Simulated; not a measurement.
The cell is Ba2HfO4 (I4/mmm) from a database structure; cell and atoms were relaxed with r2SCAN. The symmetry is I4/mmm (No. 139, tetragonal); conventional cell a = 4.167 Å, c = 13.481 Å, 16.72 Å³ an atom. Ba has 9 O at 2.65–2.95 Å; Hf has 6 O at 2.08–2.10 Å; O has 2 Hf at 2.08 Å and 4 Ba at 2.88 Å; O has 1 Hf at 2.10 Å and 5 Ba at 2.65–2.95 Å.

```cif
data_structure
_symmetry_space_group_name_H-M 'I4/mmm'
_symmetry_Int_Tables_number 139
_cell_length_a 4.1665
_cell_length_b 4.1665
_cell_length_c 13.4809
_cell_angle_alpha 90.000
_cell_angle_beta 90.000
_cell_angle_gamma 90.000
_cell_volume 234.03
loop_
_atom_site_label
_atom_site_type_symbol
_atom_site_symmetry_multiplicity
_atom_site_Wyckoff_symbol
_atom_site_fract_x
_atom_site_fract_y
_atom_site_fract_z
_atom_site_occupancy
Ba1 Ba 4 e 0.00000 0.00000 0.35238 1
Hf1 Hf 2 a 0.00000 0.00000 0.00000 1
O1 O 4 c 0.00000 0.50000 0.00000 1
O2 O 4 e 0.00000 0.00000 0.15606 1
```

3 runs of a PAW code on this cell differ in the functional (and in the settings that go with it). Levels are in eV from each run's valence top; v1 is the last filled band, c1 the first empty one.

Run A, mean stress -0.4 GPa (compression positive):
```
point     v5     v3     v1    c1    c2    c3
    Γ  -0.92  -0.28  -0.19  5.83  6.32  6.43
    X  -0.49  -0.46  -0.12  6.60  7.17  8.40
    P  -0.50  -0.47  -0.27  6.86  6.86  8.39
    N  -1.63  -0.71  -0.31  7.46  7.52  7.91
    M  -1.04  -0.55  -0.20  5.59  5.87  7.37
    S  -1.51  -0.68  -0.28  7.52  7.56  7.90
```

Run B, mean stress +2.5 GPa (compression positive):
```
point     v5     v3     v1    c1    c2    c3
    Γ  -0.90  -0.26  -0.15  3.55  4.16  4.16
    X  -0.49  -0.46  -0.14  4.41  4.94  6.09
    P  -0.50  -0.45  -0.28  4.66  4.66  6.08
    N  -1.52  -0.64  -0.26  5.06  5.25  5.64
    M  -1.00  -0.48  -0.19  3.45  3.58  5.07
    S  -1.40  -0.62  -0.27  5.12  5.30  5.62
```

Run C, mean stress 0.0 GPa (compression positive):
```
point     v5     v3     v1    c1    c2    c3
    Γ  -0.89  -0.27  -0.16  4.07  4.52  4.67
    X  -0.48  -0.46  -0.14  4.87  5.37  6.72
    P  -0.49  -0.48  -0.28  5.11  5.11  6.70
    N  -1.55  -0.66  -0.27  5.58  5.69  6.08
    M  -1.00  -0.48  -0.20  3.84  4.10  5.58
    S  -1.42  -0.64  -0.27  5.63  5.74  6.06
```

Task: Match the runs to PBE, r2SCAN, PBE0.

Result: A is PBE0, B is PBE, C is r2SCAN. In order of the gap: PBE 3.45, r2SCAN 3.84, PBE0 5.59 eV. The stress vanishes for r2SCAN, which relaxed the cell.

No spin polarisation and no zero-point or thermal motion.

Spin-orbit coupling is left out, which matters wherever the heavy atoms make up the band edges.

The stress of a hybrid is loosely converged in these runs.

Wall-clock times with 7 atoms in the input: PBE band structure, 8.5 s; r2SCAN single point, 16 s; PBE relaxation, 45 s; r2SCAN relaxation, 70 s; PBE0 single point, 7.4 min. They ran on 4 threads of Arm Neoverse V2. Launch command: `dft run input.yaml --threads 4 --pin off --max-ram 6451MiB --backend cpu --events-out ev --progress --plain --runs-dir out`. The times give a sense of scale, and aren't a controlled comparison. The hosts were shared, and the program was a development build.
